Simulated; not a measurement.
A run of the program:

File input.yaml:

```yaml
crystal:
  lattice:
    - [-2.236154, 2.236154, 5.067373]
    - [2.236154, -2.236154, 5.067373]
    - [2.236154, 2.236154, -5.067373]
  atoms:
    - { symbol: Ir, position: [0.347716, 0.347716, 0.0], spin: 0.6 }
    - { symbol: Eu, position: [0.000351, 0.000351, 0.0], spin: 7.0 }
    - { symbol: Ge, position: [0.584381, 0.584381, 0.0] }
    - { symbol: Ge, position: [0.745076, 0.245076, 0.5] }
    - { symbol: Ge, position: [0.245076, 0.745076, 0.5] }
hamiltonian:
  xc: pbe
  pseudopotentials: { kind: paw }
  dispersion: d4
magnetization:
  spin_polarized: true
kpoints:
  mp_grid: { grid: [8, 8, 8] }
scf:
  occupations: { method: fermi_dirac, width: 0.05 }
output:
  forces: true
  stress: true
  write_density: true
  write_potential: true
  elf: true
  volumetric_format: npy
relax:
  f_tol: 0.01
  max_steps: 40
  cell: { stress_tol: 0.05 }
```

Potentials or basis: built-in PAW.

Launch:

```bash
$ dft run input.yaml --threads 2 --pin off --max-ram 5632MiB --backend cpu --events-out ev --progress --plain --runs-dir out
```

Hardware: 2 threads of Intel(R) Xeon(R) 6975P-C (Granite Rapids), with other jobs on the host.

**Question.** Estimate the wall time of this run.

**Answer.** Run time: 110 s on 2 threads of Intel(R) Xeon(R) 6975P-C (Granite Rapids), with other jobs on the host, peak memory 0.77 GiB. Counts: scf iterations 58, plane waves 1929, k points 59, bands 51, ion steps 5.
